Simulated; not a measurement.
Crystal: EuZn2Sb2.

```
CELL_PARAMETERS angstrom
4.51087 0.00000 0.00000
-2.25543 3.90652 0.00000
0.00000 0.00000 7.52255
ATOMIC_POSITIONS crystal
Eu 0.00000 0.00000 0.00000
Sb 0.33333 0.66667 0.26743
Sb 0.66667 0.33333 0.73257
Zn 0.33333 0.66667 0.63850
Zn 0.66667 0.33333 0.36150
```

The cell is a database's computed one.

Base run:

| Item | Value |
| --- | --- |
| Program | unnamed code |
| Functional | BLYP |
| Potentials or basis | built-in PAW |
| Cutoff | 420 eV |
| Density cutoff | 1680 eV |
| k mesh | 7 × 7 × 4 |
| Occupations | fermi-dirac, width 0.05 eV |
| Spin | collinear spin, ferromagnetic start |
| Starting moments | [7.0, 0.0, 0.0, 0.0, 0.0] μB |

Its results: band gap on the k mesh none (metal or under the smearing width); pressure 4.1 GPa; net moment 6.95 μB per cell; site moments Eu +6.84; Sb -0.02; Zn +0.00 μB; largest force 0.278 eV/Å.

Question: After a change of settings the same cell gave: band gap on the k mesh none (metal or under the smearing width); pressure -2.1 GPa; net moment 6.95 μB per cell; site moments Eu +6.82; Sb -0.02; Zn -0.00 μB; largest force 0.087 eV/Å. Which change was it?
A. functional from BLYP to LDA
B. functional from BLYP to r2SCAN; cutoff from 420 eV to 500 eV; density cutoff from 1680 eV to 2000 eV
C. functional from BLYP to PBEsol

Answer: C.

PBEsol binds more tightly than BLYP, so the same cell stands under less pressure.

Caveats: spin-orbit coupling is left out, which moves the levels of the heavy elements; a cell with one magnetic atom can't hold antiferromagnetic order, which such compounds often take; without U or exact exchange the f levels are misplaced, which can close gaps and shift moments and volumes; the PAW data sets come from PBE, with cores solved anew for the run's functional, which leaves a small shift of forces and pressure; the potentials were made for another functional, which shifts forces and pressure (some runs).

Not every run made on this cell is shown here.

Wall-clock times with 5 atoms in the input: BLYP band structure, 26 s on 2 threads; PBEsol band structure, 34 s on 2 threads; LDA band structure, 34 s on 2 threads; r2SCAN band structure, 67 s on 2 threads; PBEsol single point (2 runs), 69 s to 5.9 min each on one thread. They ran on various AMD EPYC and Intel Xeon processors. Launch command of the longest: `dft run input.yaml --threads 1 --pin off --max-ram 3584MiB --backend cpu --events-out ev --progress --plain --runs-dir out`. The times give a sense of scale, and aren't a controlled comparison. The hosts were shared, and the program was a development build.
